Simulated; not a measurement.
# Varying the input for MgTe

The reference input for the program (plane-wave DFT with PAW):

```yaml
crystal:
  lattice:
    - [0.0, 3.2319988239, 3.2319988239]
    - [3.2319988239, 0.0, 3.2319988239]
    - [3.2319988239, 3.2319988239, 0.0]
  atoms:
    - { symbol: Mg, position: [0.0, 0.0, 0.0] }
    - { symbol: Te, position: [0.75, 0.75, 0.75] }
basis:
  ecutwfc: 420
kpoints:
  mp_grid: { grid: [4, 4, 4] }
hamiltonian:
  xc: pbe
scf:
  occupations: { method: gaussian, width: 0.1 }
output:
  forces: true
  stress: true
  eigenvalues: true
```

Command:

```bash
dft run input.yaml --threads 1 --pin off --max-ram 1331MiB --backend cpu --events-out ev --progress --plain --runs-dir out
```

The run converges in 6 SCF iterations on 8 irreducible k-points: pressure 0.86 GPa, gap on the sampled k-points 2.42 eV.

Settings here are deliberately varied, not converged. Each trial's input is given as a difference from the reference's; energies are extrapolated to zero smearing where there is one, and pressure is positive in compression. Charged cells sit in a uniform background, and their pressures hang on that convention.

Trial 1 (one atom moved):

```diff
 crystal:
   atoms:
-    - { symbol: Mg, position: [0.0, 0.0, 0.0] }
+    - { symbol: Mg, position: [-0.0077351513, 0.0077351513, 0.0077351513] }
 kpoints:
-  mp_grid: { grid: [4, 4, 4] }
+  mp_grid: { grid: [1, 1, 5], shift: [0.5, 0.5, 0] }
 scf:
-  occupations: { method: gaussian, width: 0.1 }
+  occupations: { method: fermi_dirac, width: "3000 K" }
```

The run converges in 6 SCF iterations on 3 irreducible k-points: energy 387 meV per atom below the reference, pressure -0.81 GPa, largest force 0.252 eV/Å. It warns that the mesh lowers the symmetry.

Trial 2 (volume scaled):

```diff
 crystal:
   lattice:
-    - [0.0, 3.2319988239, 3.2319988239]
-    - [3.2319988239, 0.0, 3.2319988239]
-    - [3.2319988239, 3.2319988239, 0.0]
+    - [0.0, 2.9286142591, 2.9286142591]
+    - [2.9286142591, 0.0, 2.9286142591]
+    - [2.9286142591, 2.9286142591, 0.0]
 basis:
-  ecutwfc: 420
+  ecutrho_ratio: 12
 kpoints:
-  mp_grid: { grid: [4, 4, 4] }
+  mp_grid: { grid: [4, 1, 1] }
+  band_path: { path: [[0, 0, 0], [0.5, 0, 0], [0.5, 0.5, 0.5]], npoints: 8 }
 hamiltonian:
-  xc: pbe
+  xc: blyp
 scf:
-  occupations: { method: gaussian, width: 0.1 }
+  occupations: { method: cold, width: 0.03 }
+  lower_state_search: "off"
+  max_iter: 40
```

The run converges in 7 SCF iterations on 3 irreducible k-points: pressure 39.56 GPa, largest force 0.377 eV/Å, gap on the sampled k-points 3.78 eV. It warns that the mesh lowers the symmetry. Forces of BLYP on these PAW sets can be off by 10 %.

Trial 3:

```diff
+total_charge: 0.25
 kpoints:
-  mp_grid: { grid: [4, 4, 4] }
+  mp_grid: { kspacing: 0.34 }
 scf:
+  n_extra_bands: 2
 output:
+  dos: {}
```

The run converges in 7 SCF iterations on 10 irreducible k-points: pressure 1.37 GPa (with the neutralising background of the charged cell), no gap.

Trial 4:

```diff
 crystal:
   lattice:
-    - [0.0, 3.2319988239, 3.2319988239]
-    - [3.2319988239, 0.0, 3.2319988239]
-    - [3.2319988239, 3.2319988239, 0.0]
+    - [0.0169768708, 3.2664005985, 3.3073985486]
+    - [3.3070306098, 0.0415958076, 3.2827796118]
+    - [3.2624392445, 3.1971902965, 0.0861871728]
 scf:
+  lower_state_search: "off"
+  max_iter: 58
+magnetisation:
+  spin_polarized: true
```

The program refuses the input:

```text
Error: YAML parse error: error: line 23 column 1: unknown field `magnetisation`, expected one of crystal, accuracy, basis, kpoints, hamiltonian, magnetization, projection, total_charge, correlation, batch, efield, external_charges, scf, relax, neb, saddle, md, ramp, phonons, dielectric, real_time …
```

Next try, without the unknown key:

```diff
-magnetisation:
-  spin_polarized: true
```

The run converges in 6 SCF iterations on 36 irreducible k-points: energy 4.14 meV per atom above the reference, pressure 0.45 GPa, largest force 0.205 eV/Å, gap on the sampled k-points 2.27 eV.

Trial 5:

```diff
+total_charge: -0.5
 hamiltonian:
-  xc: pbe
+  xc: pw92
 scf:
+  n_extra_bands: 2
+  mixing: { algorithm: broyden, beta: 0.19, preconditioner: ldos }
+  initial_density: { chi_scale: 0, normalization: atom }
+  max_iter: 52
```

The run converges in 11 SCF iterations on 8 irreducible k-points: pressure -0.01 GPa (with the neutralising background of the charged cell), no gap.

Trial 6 (one atom moved):

```diff
 crystal:
   atoms:
-    - { symbol: Mg, position: [0.0, 0.0, 0.0] }
+    - { symbol: Mg, position: [0.0077351513, -0.0077351513, 0.0077351513] }
 basis:
-  ecutwfc: 420
+  ecutwfc: 520
 scf:
-  occupations: { method: gaussian, width: 0.1 }
+  occupations: { method: tetrahedron_uncorrected }
+  n_extra_bands: 8
```

The run converges in 6 SCF iterations on 18 irreducible k-points: energy 2.18 meV per atom above the reference, pressure 0.89 GPa, largest force 0.210 eV/Å, gap on the sampled k-points 2.36 eV. It warns that the printed bands weren't solved further after the SCF.

Trial 7:

```diff
 basis:
+  ecutrho_ratio: 3
 kpoints:
-  mp_grid: { grid: [4, 4, 4] }
+  mp_grid: { grid: [2, 2, 2] }
 scf:
-  occupations: { method: gaussian, width: 0.1 }
+  occupations: { method: fixed }
+relax:
+  adjacent_minimum: "off"
+  f_tol: 0.005
+  max_steps: 5
```

The relaxation ends after 1 step and 6 SCF iterations, 0.00 meV per atom in free energy under its start, at 33.76 Å³/atom: energy 436 meV per atom above the reference, pressure 3.51 GPa, gap on the sampled k-points 2.36 eV. It warns that the density cutoff lies under the recommended one; that the SCF threshold is loose for the stress.

Trial 8:

```diff
-basis:
-  ecutwfc: 420
+basis: {}
 scf:
-  occupations: { method: gaussian, width: 0.1 }
+  occupations: { method: tetrahedron_uncorrected }
+magnetization:
+  spin_polarized: true
+  initial_magnetization: 6.0
+  spin_locking: { lock_magnetization: hard }
```

The run converges in 11 SCF iterations on 8 irreducible k-points: energy 8.38 eV per atom above the reference, pressure 22.92 GPa, no gap, cell moment 6.00 μB. It warns that the printed bands weren't solved further after the SCF; that the SCF threshold is loose for the stress.

Trial 9 (origin moved):

```diff
 crystal:
   atoms:
-    - { symbol: Mg, position: [0.0, 0.0, 0.0] }
-    - { symbol: Te, position: [0.75, 0.75, 0.75] }
+    - { symbol: Mg, position: [0.923, 0.644, 0.103] }
+    - { symbol: Te, position: [1.673, 1.394, 0.853] }
 hamiltonian:
-  xc: pbe
+  xc: revpbe
 scf:
-  occupations: { method: gaussian, width: 0.1 }
+  occupations: { method: fermi_dirac, width: "600 K" }
+  eigensolver: { real_solve: false }
+  max_iter: 85
```

The run converges in 6 SCF iterations on 8 irreducible k-points: pressure 1.78 GPa, gap on the sampled k-points 2.56 eV.

Trial 10:

```diff
 crystal:
   lattice:
-    - [0.0, 3.2319988239, 3.2319988239]
-    - [3.2319988239, 0.0, 3.2319988239]
-    - [3.2319988239, 3.2319988239, 0.0]
+    - [0.0, 3.2319988239, 3.2319988239]
+    - [3.2319988239, 0.0, 3.2319988239]
+    - [3.2319988239, 3.2319988239, 6.4639976478]
 kpoints:
-  mp_grid: { grid: [4, 4, 4] }
+  mp_grid: { grid: [6, 6, 6] }
 scf:
+  n_extra_bands: 0
+  max_iter: 82
```

The program refuses the input:

```text
Error: invalid value for `crystal.lattice`: the lattice is degenerate (Ω = 0 Å³): its volume is under 1e-10 Å³
```

Next try, with these keys changed back:

```diff
 crystal:
   lattice:
-    - [0.0, 3.2319988239, 3.2319988239]
-    - [3.2319988239, 0.0, 3.2319988239]
-    - [3.2319988239, 3.2319988239, 6.4639976478]
+    - [0.0, 3.2319988239, 3.2319988239]
+    - [3.2319988239, 0.0, 3.2319988239]
+    - [3.2319988239, 3.2319988239, 0.0]
```

The program refuses the input:

```text
Error: inconsistent input (scf.n_extra_bands, scf.occupations.method): n_bands = 13 leaves no empty band above the 13 bands per channel that the deck's 26 electrons occupy, and the occupations search for the Fermi level (a smearing at a finite width, or tetrahedra): a level found among occupied bands alone can fill a metal as an insulator …
```

Next try, with these keys changed back:

```diff
 scf:
-  n_extra_bands: 0
```

The run converges in 6 SCF iterations on 16 irreducible k-points: energy 13.5 meV per atom below the reference, pressure 0.74 GPa, gap on the sampled k-points 2.42 eV.

Trial 11 (strained):

```diff
 crystal:
   lattice:
-    - [0.0, 3.2319988239, 3.2319988239]
-    - [3.2319988239, 0.0, 3.2319988239]
-    - [3.2319988239, 3.2319988239, 0.0]
+    - [0.0420722555, 3.2662619955, 3.2129760354]
+    - [3.2674117305, 0.0346356284, 3.2204126624]
+    - [3.2509602275, 3.2572471195, 0.0510871314]
-basis:
-  ecutwfc: 420
+basis: {}
 kpoints:
-  mp_grid: { grid: [4, 4, 4] }
+  mp_grid: { grid: [2, 2, 2] }
 hamiltonian:
-  xc: pbe
+  xc: lda
+  dispersion: d4
 scf:
-  occupations: { method: gaussian, width: 0.1 }
+  occupations: { method: fixed }
+  n_extra_bands: 8
+  max_iter: 80
+  convergence: { dr2_threshold: "1e-7 eV" }
+dielectric:
+  field_mesh: kpoints
```

The program refuses the input:

```text
Error: dielectric: with output.stress: true / relax.cell: / md.ensemble: npt_langevin / elastic: — a dielectric run assembles no stress — the request is not carried onto its reference SCF, so the run would end without the tensor the deck asked for; drop the stress request and compute the stress in a separate scf run of the same crystal
```

Next try, with these keys changed back:

```diff
-dielectric:
-  field_mesh: kpoints
```

The run converges in 6 SCF iterations on 8 irreducible k-points: pressure 0.07 GPa, largest force 0.088 eV/Å, gap on the sampled k-points 2.01 eV. It warns that the dispersion damping is borrowed from another functional; that the SCF threshold is loose for the stress.

Trial 12:

```diff
-basis:
-  ecutwfc: 420
+basis: {}
 kpoints:
-  mp_grid: { grid: [4, 4, 4] }
+  mp_grid: { grid: [3, 3, 1] }
 scf:
-  occupations: { method: gaussian, width: 0.1 }
+  occupations: { method: tetrahedron_uncorrected }
```

The run converges in 6 SCF iterations on 4 irreducible k-points: energy 697 meV per atom above the reference, pressure 4.50 GPa, largest force 0.029 eV/Å, gap on the sampled k-points 2.34 eV. It warns that the printed bands weren't solved further after the SCF; that the mesh lowers the symmetry.

Wall times with 2 atoms in the input, where recorded: PBE relaxation, 1.4 s; LDA+D4 single point, 2.1 s; revPBE single point, 2.5 s; LDA single point, 2.9 s; PBE single point (8 runs), 1.7 to 7 s each; BLYP single point, 4.2 s. They ran on one thread (processor not recorded). This isn't a like-for-like benchmark. The program was a development build.
